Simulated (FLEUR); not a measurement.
CsH:

```
Cs H
1.0
     0.00000    3.18800    3.18800
     3.18800    0.00000    3.18800
     3.18800    3.18800    0.00000
Cs H
1 1
Direct
  0.00000 0.00000 0.00000
  0.50000 0.50000 0.50000
```

Base run:

```yaml
Program: FLEUR MaX-R8.1 (later development tree)
Functional: LDA
Potentials_or_basis: all-electron
Basis: FLAPW
Kmax: 4.1 1/bohr
k_mesh: 7 × 7 × 7
Occupations: fermi-dirac, width 0.05 eV
Spin: no spin polarisation
```

Its results: band gap on the k mesh 2.24 eV, direct.

Task: The run is repeated on the same cell with these changes: functional from LDA to PBEsol; muffin-tin radii from Cs 2.66, H 2.66 bohr to Cs 2.66, H 2.08 bohr. What comes out?

Result: Band gap on the k mesh 2.41 eV, direct.

Caveats: spin-orbit coupling is left out, which moves the levels of the heavy elements; the mesh misses the band edges, which the band path finds closer together (some runs); an odd mesh through Γ misses points on the zone boundary, where band edges often lie (some runs).

Wall times with 2 atoms in the input: LDA band structure, 53 s on one thread of Arm Neoverse V2; PBEsol single point, 59 s on one thread of Arm Neoverse V1. The times give a sense of scale, and aren't a controlled comparison. The hosts were shared with other jobs.
